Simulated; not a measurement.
## Strain and the gap of ZnSnN2 (Pna2_1)

A 16-atom cell of ZnSnN2 (Pna2_1) from a materials database, relaxed with r2SCAN in a plane-wave code. Space group Pna2_1 (No. 33), orthorhombic; a = 5.847 Å, b = 6.733 Å, c = 5.473 Å in the conventional setting, 13.47 Å³ an atom. Zn is surrounded by 4 N at 2.05–2.07 Å; Sn is surrounded by 4 N at 2.06–2.08 Å; N is surrounded by 2 Zn at 2.05–2.07 Å and 2 Sn at 2.07–2.08 Å; N is surrounded by 2 Zn at 2.05 Å and 2 Sn at 2.06–2.07 Å.

The axes x, y and z are those of this cell:
```xyz
16
Lattice="5.8473 0.0000 0.0000 0.0000 6.7333 0.0000 0.0000 0.0000 5.4732" Properties=species:S:1:pos:R:3 pbc="T T T"
Zn    3.4071    5.8916    5.4668
Zn    2.4402    0.8416    2.7302
Zn    5.3638    2.5250    2.7302
Zn    0.4834    4.2083    5.4668
Sn    3.4391    2.5256    5.4688
Sn    2.4082    4.2077    2.7322
Sn    5.3318    5.8922    2.7322
Sn    0.5155    0.8410    5.4688
N     3.4056    2.5208    2.0705
N     2.4417    4.2125    4.8071
N     5.3653    5.8874    4.8071
N     0.4820    0.8458    2.0705
N     3.3907    5.8964    2.0452
N     2.4566    0.8369    4.7818
N     5.3803    2.5298    4.7818
N     0.4670    4.2035    2.0452
```

Unstrained: r2SCAN gives a direct gap of 0.531 eV at Γ. With HSE06 the gap is 1.356 eV and direct, at Γ. Meshes: r2SCAN 4×4×6, HSE06 4×2×4. Strains are changes of length per length. After each strain the atoms were relaxed again with r2SCAN in this cell and within any symmetry left, so distortions that break it or need a larger cell weren't tested; points keep the names that they have in the unstrained zone. Spin-unpolarised throughout; all numbers are computed.

Changes of the least gap in eV (an overlap counts as a negative gap):
```json
{"strain": "uniaxial -3.0 % along z", "volume change (%)": "-3.0", "space group": "Pna2_1", "r2SCAN": "+0.131", "HSE06": "+0.131", "energy rise, r2SCAN (meV/atom)": "10.7"}
{"strain": "uniaxial -2.0 % along z", "volume change (%)": "-2.0", "space group": "Pna2_1", "r2SCAN": "+0.101", "HSE06": "+0.103", "energy rise, r2SCAN (meV/atom)": "4.7"}
{"strain": "uniaxial -1.0 % along z", "volume change (%)": "-1.0", "space group": "Pna2_1", "r2SCAN": "+0.052", "HSE06": "+0.060", "energy rise, r2SCAN (meV/atom)": "1.2"}
{"strain": "uniaxial +1.0 % along z", "volume change (%)": "+1.0", "space group": "Pna2_1", "r2SCAN": "-0.052", "HSE06": "-0.060", "energy rise, r2SCAN (meV/atom)": "1.1"}
{"strain": "uniaxial +2.0 % along z", "volume change (%)": "+2.0", "space group": "Pna2_1", "r2SCAN": "-0.105", "HSE06": "-0.122", "energy rise, r2SCAN (meV/atom)": "4.5"}
{"strain": "uniaxial +3.0 % along z", "volume change (%)": "+3.0", "space group": "Pna2_1", "r2SCAN": "-0.161", "HSE06": "-0.186", "energy rise, r2SCAN (meV/atom)": "10.2"}
```

Uniaxial -3.0 % along z, other directions held. r2SCAN: the gap goes from 0.531 to 0.661 eV (+0.131 eV); least and direct gap lie within 0.04 eV, so its kind isn't settled. HSE06: the gap goes from 1.356 to 1.488 eV (+0.131 eV); with r2SCAN the top three valence levels at Γ, grouped 1+1+1 from the top over 73 meV, become 1+1+1 over 66 meV. Stress change with r2SCAN, compression positive: xx +3.13, yy +3.04, zz +8.48 GPa.

Uniaxial -2.0 % along z, other directions held. HSE06: the gap goes from 1.356 to 1.459 eV (+0.103 eV); with r2SCAN the top three valence levels at Γ, grouped 1+1+1 from the top over 73 meV, become 1+1+1 over 44 meV. Stress change with r2SCAN, compression positive: xx +1.99, yy +1.93, zz +5.63 GPa.

Uniaxial -1.0 % along z, other directions held. HSE06: the gap goes from 1.356 to 1.416 eV (+0.060 eV); with r2SCAN the top three valence levels at Γ, grouped 1+1+1 from the top over 73 meV, become 1+2 over 39 meV. Stress change with r2SCAN, compression positive: xx +0.96, yy +0.92, zz +2.80 GPa.

Uniaxial +1.0 % along z, other directions held. HSE06: the gap goes from 1.356 to 1.297 eV (-0.060 eV); with r2SCAN the top three valence levels at Γ, grouped 1+1+1 from the top over 73 meV, become 1+1+1 over 109 meV. Stress change with r2SCAN, compression positive: xx -0.83, yy -0.83, zz -2.73 GPa.

Uniaxial +2.0 % along z, other directions held. HSE06: the gap goes from 1.356 to 1.235 eV (-0.122 eV); with r2SCAN the top three valence levels at Γ, grouped 1+1+1 from the top over 73 meV, become 1+1+1 over 147 meV. Stress change with r2SCAN, compression positive: xx -1.60, yy -1.58, zz -5.39 GPa.

Uniaxial +3.0 % along z, other directions held. HSE06: the gap goes from 1.356 to 1.171 eV (-0.186 eV); with r2SCAN the top three valence levels at Γ, grouped 1+1+1 from the top over 73 meV, become 1+1+1 over 186 meV. Stress change with r2SCAN, compression positive: xx -2.30, yy -2.25, zz -7.97 GPa.

The runs are scalar-relativistic, without spin-orbit coupling.

The meshes of the hybrids are coarse, so their gaps aren't converged to the digits shown.

The splittings at Γ are without spin-orbit coupling, which regroups them where it is of like size.

Wall time of the runs with 16 atoms in the input: r2SCAN single point (7 runs), 8.3 to 15 s each; HSE06 single point (7 runs), 1.7 to 2.1 min each. They ran on one NVIDIA H100 GPU, with 2 threads of AMD EPYC 7R13 (Zen 3). The times give a sense of scale, and aren't a controlled comparison. The hosts were shared, and the program was a development build.
